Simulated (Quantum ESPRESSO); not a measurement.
CaS (Oldhamite):

```
CELL_PARAMETERS angstrom
0.00000 2.84300 2.84300
2.84300 0.00000 2.84300
2.84300 2.84300 0.00000
ATOMIC_POSITIONS crystal
Ca 0.00000 0.00000 0.00000
S 0.50000 0.50000 0.50000
```

| Quantity | Value |
| --- | --- |
| Program | Quantum ESPRESSO 7.5 |
| Task | single point |
| Functional | PBE |
| Potentials or basis | SSSP 1.3 efficiency PBE |
| Cutoff | 748 eV |
| Density cutoff | 5987 eV |
| k mesh | 8 × 8 × 8 |
| Occupations | fermi-dirac, width 0.05 eV |
| Spin | no spin polarisation |

On this cell: pressure 0.8 GPa; largest force zero by symmetry; band gap on the k mesh 2.35 eV, indirect (least direct gap 3.16 eV).

The same run follows on a disturbed copy (atoms moved at random, drawn with an rms of 0.05 Å):

```xyz
2
Lattice="0.0000 2.8430 2.8430 2.8430 0.0000 2.8430 2.8430 2.8430 0.0000" Properties=species:S:1:pos:R:3 pbc="T T T"
Ca    0.0065   -0.0216   -0.0003
S     2.8451    2.8682    2.8768
```

Problem. What does the disturbed cell give?

Solution. The energy moves by +2.7 meV/atom; pressure 0.8 GPa; largest force 0.187 eV/Å; band gap on the k mesh 2.37 eV, indirect (least direct gap 3.17 eV).

Forces on the atoms (eV/Å):
```
Ca  -0.014  0.151  0.110
S    0.014 -0.151 -0.110
```

Stress tensor (GPa, compression positive):
```
 0.74  0.00  0.00
 0.00  0.91 -0.03
 0.00 -0.03  0.83
```

A k mesh can miss the band edges.

Timing: of two timed runs behind this (PBE single point; inputs of 2 atoms), the shorter took 26 s of wall time and the longer 2.2 min, on one thread of Arm Neoverse V1. Launch command: `OMP_NUM_THREADS=1 pw.x -in pw.in > pw.out`. The hosts were shared, so the times are rough.
